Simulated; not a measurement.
# CuPd (Skaergaardite): relaxation of cell and atoms with PBEsol

Crystal: CuPd (Skaergaardite).

```
Pd Cu
1.0
     2.98800    0.00000    0.00000
     0.00000    2.98800    0.00000
     0.00000    0.00000    2.98800
Pd Cu
1 1
Direct
  0.50000 0.50000 0.50000
  0.00000 0.00000 0.00000
```

```yaml
Program: an electronic-structure code
Task: relaxation of cell and atoms
Functional: PBEsol
Potentials_or_basis: built-in PAW
Cutoff: "420 eV (not typed: the program's choice for these potentials)"
k_mesh: 9 × 9 × 9
Occupations: fermi-dirac, width 0.05 eV
Spin: no spin polarisation
Target_pressure: 5 GPa
Target_pressure_GPa: 5
```

```yaml
Relaxed_volume: 12.67 Å³/atom
Relaxed_cell: a = 2.937 Å, b = 2.937 Å, c = 2.937 Å, α = 90.00°, β = 90.00°, γ = 90.00°
Space_group_after_relaxing_to_0.05_Å: Pm-3m (No. 221)
Energy_change_on_relaxing_the_enthalpy_is_what_falls: -0.0 meV/atom
Ionic_steps: 5
Pressure_after_relaxing: 5.0 GPa
Band_gap_on_the_k_mesh: none (metal or under the smearing width)
```

Final structure:
```
Pd Cu
1.0
     2.93690    0.00000    0.00000
     0.00000    2.93690    0.00000
     0.00000    0.00000    2.93690
Pd Cu
1 1
Direct
  0.50000 0.50000 0.50000
  0.00000 0.00000 0.00000
```

Levels at points of the mesh, in eV from the Fermi level:
```tsv
k point	band 16	band 17	band 18	band 19	band 20	band 21	band 22	band 23
(0.00, 0.00, 0.00)	-1.16	-0.11	-0.11	-0.11	9.10	9.10	9.10	16.48
```

It took 3 s on 2 threads of Intel(R) Xeon(R) 6975P-C (Granite Rapids) (shared host), peak memory 0.34 GiB.

Caveat: the plane-wave basis is chosen anew once the cell has moved, so the energies of steps on either side of that aren't comparable; the PAW data sets come from PBE, with cores solved anew for the run's functional, which leaves a small shift of forces and pressure.
